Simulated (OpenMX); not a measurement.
# TaRu (Cmmm) in OpenMX: notebook, part 2 of 2

OpenMX 3.8.5. The steps go on from the part before.

### Step 5. Single point, PBE

This run uses another cell than the first one, of 16.77 Å³/atom, 1.129 times its volume.

Input file TaRu.dat:

```
System.CurrrentDirectory             ./
System.Name                          TaRu
DATA.PATH                            ./DFT_DATA13
level.of.stdout                      1
level.of.fileout                     1
Species.Number                       2
<Definition.of.Atomic.Species
  Ta  Ta7.0-s3p2d2f1         Ta_PBE13
  Ru  Ru7.0-s3p2d2           Ru_PBE13
Definition.of.Atomic.Species>

Atoms.Number                         2
Atoms.SpeciesAndCoordinates.Unit     FRAC
<Atoms.SpeciesAndCoordinates
    1  Ta    0.5000000000    0.5000000000    0.5000000000   6.500  6.500
    2  Ru    0.0000000000    0.0000000000    0.0000000000   7.000  7.000
Atoms.SpeciesAndCoordinates>

Atoms.UnitVectors.Unit               Ang
<Atoms.UnitVectors
     1.6872044400   -2.3884452600    0.0000000000
     1.6872044400    2.3884452600    0.0000000000
     0.0000000000    0.0000000000    4.1624230000
Atoms.UnitVectors>

scf.XcType                           GGA-PBE
scf.SpinPolarization                 off
scf.ElectronicTemperature            580.226
scf.energycutoff                     400.0
scf.maxIter                          100
scf.EigenvalueSolver                 band
scf.Kgrid                            7 7 5
scf.Mixing.Type                      rmm-diisk
scf.Init.Mixing.Weight               0.05
scf.Min.Mixing.Weight                0.001
scf.Max.Mixing.Weight                0.3
scf.Mixing.History                   25
scf.Mixing.StartPulay                8
scf.criterion                        1.0e-8
scf.stress.tensor                    on
MD.Type                              nomd
```

Potentials or basis: OpenMX 2013 PBE set, Ta7.0-s3p2d2f1, Ru7.0-s3p2d2, grid cutoff 400 Ry.

On the command line:

```sh
openmx TaRu.dat -nt 1 > TaRu.std
```

TaRu.out:

```text
Required cutoff energy (Ryd) for 3D-grids = 400.0000
      Used cutoff energy (Ryd) for 3D-grids = 372.5715, 372.5715, 398.7950
  Num. of grids of a-, b-, and c-axes = 32, 32, 50

  Num.Grid1.    32
  Num.Grid2.    32
  Num.Grid3.    50

  Cell_Volume =    226.389206632977 (Bohr^3)
  GridVol     =      0.004421664192 (Bohr^3)
  Cell vectors (bohr) of the grid cell (gtv)
    gtv_a =  0.099636064947, -0.141047096254,  0.000000000000
    gtv_b =  0.099636064947,  0.141047096254,  0.000000000000
    gtv_c =  0.000000000000,  0.000000000000,  0.157316778371
    |gtv_a| =  0.172689399790
    |gtv_b| =  0.172689399790
    |gtv_c| =  0.157316778371

***********************************************************

[... 229 lines left out ...]
  pz          1    0.105427941  0.105427941   0.210855882   0.000000000
   sum over m      0.324104631  0.324104631   0.648209261   0.000000000
   sum over m+mul  3.309141641  3.309141641   6.618283283   0.000000000
  d3z^2-r^2   0    0.657650289  0.657650289   1.315300578   0.000000000
  dx^2-y^2    0    0.734277915  0.734277915   1.468555830   0.000000000
  dxy         0    0.660976855  0.660976855   1.321953710   0.000000000
  dxz         0    0.765741395  0.765741395   1.531482789   0.000000000
  dyz         0    0.667615400  0.667615400   1.335230799   0.000000000
   sum over m      3.486261853  3.486261853   6.972523706   0.000000000
  d3z^2-r^2   1   -0.005315677 -0.005315677  -0.010631353   0.000000000
  dx^2-y^2    1   -0.006732476 -0.006732476  -0.013464952   0.000000000
  dxy         1   -0.011535066 -0.011535066  -0.023070131   0.000000000
  dxz         1   -0.001567023 -0.001567023  -0.003134046   0.000000000
  dyz         1   -0.009821264 -0.009821264  -0.019642529   0.000000000
   sum over m     -0.034971506 -0.034971506  -0.069943011   0.000000000
   sum over m+mul  3.451290348  3.451290348   6.902580695   0.000000000

***********************************************************
       xyz-coordinates (Ang) and forces (Hartree/Bohr)
***********************************************************

<coordinates.forces
  2
    1    Ta     1.68720   0.00000   2.08121  -0.000000000130 -0.000000000000 -0.000000000000
    2    Ru     0.00000   0.00000   0.00000   0.000000000129 -0.000000000000  0.000000000000
coordinates.forces>

***********************************************************
       Fractional coordinates of the final structure
***********************************************************

     1     Ta     0.50000000000000   0.50000000000000   0.50000000000000
     2     Ru     0.00000000000000   0.00000000000000   0.00000000000000
```

What came out:

```
Free energy            : -3804.2703 eV
Pressure               : -8.5 GPa
Band gap on the k mesh : none (metal or under the smearing width)
Mulliken charges       : Ta +0.09; Ru -0.09 e
```

Caveat: Mulliken charges move with the basis; the basis of atomic orbitals isn't converged, which shifts pressures, moduli and gaps. The run has no spin-orbit coupling, so splittings on Ta are missing.

### Step 6. Single point, PBE

This run uses another cell than the first one, of 17.44 Å³/atom, 1.174 times its volume.

TaRu.dat, as its differences from that of step 5:

```diff
@@ -20,4 +20,4 @@
 <Atoms.UnitVectors
-     1.6872044400   -2.3884452600    0.0000000000
-     1.6872044400    2.3884452600    0.0000000000
+     1.7202868800   -2.4352775200    0.0000000000
+     1.7202868800    2.4352775200    0.0000000000
      0.0000000000    0.0000000000    4.1624230000
```

Potentials or basis: OpenMX 2013 PBE set, Ta7.0-s3p2d2f1, Ru7.0-s3p2d2, grid cutoff 400 Ry.

On the command line:

```sh
openmx TaRu.dat -nt 1 > TaRu.std
```

Results (log left out):

| Item | Value |
| --- | --- |
| Free energy | -3804.1664 eV |
| Pressure | -15.6 GPa |
| Band gap on the k mesh | none (metal or under the smearing width) |
| Mulliken charges | Ta +0.11; Ru -0.11 e |

Levels at points of the mesh, in eV from the Fermi level:
```tsv
k point	band 11	band 12	band 13	band 14	band 15	band 16
(0.00, 0.00, 0.00)	-2.66	-1.55	-0.41	-0.03	1.14	2.58
```

Caveat: Mulliken charges move with the basis; the basis of atomic orbitals isn't converged, which shifts pressures, moduli and gaps. Spin-orbit coupling is left out, which matters for the levels of Ta.

### Step 7. Overview

| cell | gap on the mesh (eV) | pressure (GPa) |
| --- | --- | --- |
| Cmmm, 14.86 Å³/atom | none | 22.8 |
| Cmmm, 15.48 Å³/atom | none | 10.3 |
| Cmmm, 16.12 Å³/atom | none | 0.0 |
| Cmmm, 16.77 Å³/atom | none | -8.5 |
| Cmmm, 17.44 Å³/atom | none | -15.6 |

Alike in all rows: task single point; level PBE; potentials or basis OpenMX 2013 PBE set, Ta7.0-s3p2d2f1, Ru7.0-s3p2d2, grid cutoff 400 Ry; no spin polarisation; k mesh 7 × 7 × 5; smearing fermi-dirac 0.05 eV.

Caveats: the basis of atomic orbitals isn't converged, which shifts pressures, moduli and gaps.

Absolute energies hang on the potentials; compare differences alone.
